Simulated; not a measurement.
BaSn₂: what symmetry allows forces and stress to be

```xyz
3
Lattice="4.6179 0.0000 0.0000 -2.3090 4.0753 -0.0035 0.0000 -0.0049 5.5484" Properties=species:S:1:pos:R:3 pbc="T T T"
Ba    0.0336   -0.0024    2.7742
Sn    2.2921    1.3342    4.9651
Sn   -0.0168    2.7362    0.5797
```

These are results of DFT PBEsol, scalar-relativistic, plane waves, PAW, not measurements.

Settings: cutoff 420 eV, Γ-centred mesh 10×10×8 on the computed 3-atom cell, Gaussian smearing of 0.10 eV; no spin polarisation.

This distorted cell has space group C2, with 2 operations.

Q: Without a calculation: in which directions can each atom feel a force?

A: A force must be left unchanged by every operation that keeps its atom in place, so it lies in the space that those operations leave fixed. Atoms that the group maps onto each other feel forces of one size.
```csv
atom,site symmetry,operations at the site,equivalent to atom,allowed force (Cartesian)
Ba1,2,2,1,"along (1.00, 0.00, 0.00)"
Sn2,1,1,2,any direction
Sn3,1,1,2,any direction
```

That leaves 4 independent force components of 9, tied by 1 condition that the forces sum to zero, so 3 remain. A relaxation in this cell that keeps the symmetry moves the atoms in these directions alone.

Q: And the stress tensor?

A: It must be invariant under the point group, which leaves 4 independent components: xz, xy vanish.

Q: Do the computed values obey this?

A: Yes. Forces (eV/Å):
```
Ba1 -0.132  0.000  0.000
Sn2  0.066  0.184  0.032
Sn3  0.066 -0.184 -0.032
```

Stress (GPa, compression positive, xx yy zz yz xz xy): 0.31 -0.56 -0.72 0.25 0.00 0.00. The program imposes the same operations on density, forces and stress, so this confirms the analysis and is no independent test of the calculation.

The PBEsol single point behind this (3 atoms in its input) took 58 s of wall time on one thread (processor not recorded). The program was a development build.
